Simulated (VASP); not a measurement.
Runs of VASP 6.6.1 on YTe. The structure is cubic, space group Fm-3m (No. 225). The conventional cell has a = 6.229 Å, b = 6.229 Å, c = 6.229 Å, α = 90.00°, β = 90.00°, γ = 90.00°. Around Y (site symmetry m-3m) lie 6 Te at 3.11 Å. Te (site symmetry m-3m) is surrounded by 6 Y at 3.11 Å. 

| cell | gap on the mesh (eV) | pressure (GPa) |
| --- | --- | --- |
| Fm-3m, 30.21 Å³/atom | none | -1.7 |
| Fm-3m, 31.09 Å³/atom | none | -3.2 |
| Fm-3m, 29.33 Å³/atom | none | 0.0 |
| Fm-3m, 28.45 Å³/atom | none | (a) |

Alike in all rows: task single point; level PBE; potentials or basis VASP PAW PBE potentials, release 64 (Y_sv, Te); no spin polarisation; k mesh 12 × 12 × 12; cutoff (eV) 520; smearing gaussian 0.1 eV.

Question: Fill in the values left out.

Answer: (a) 2.0.

A k mesh can miss the band edges, and the runs leave out spin-orbit coupling on Te, Y.

A gap of «none» marks a metal or a gap under the smearing width.

Run times: 4 timed runs behind this (PBE single point; inputs of 2 atoms) took 58 s to 1.8 min of wall time each, on one MPI rank of Intel Xeon Platinum 8488C (Sapphire Rapids). Launch command: `mpirun -np 1 vasp_std > vasp.out`. The hosts were shared with other jobs.
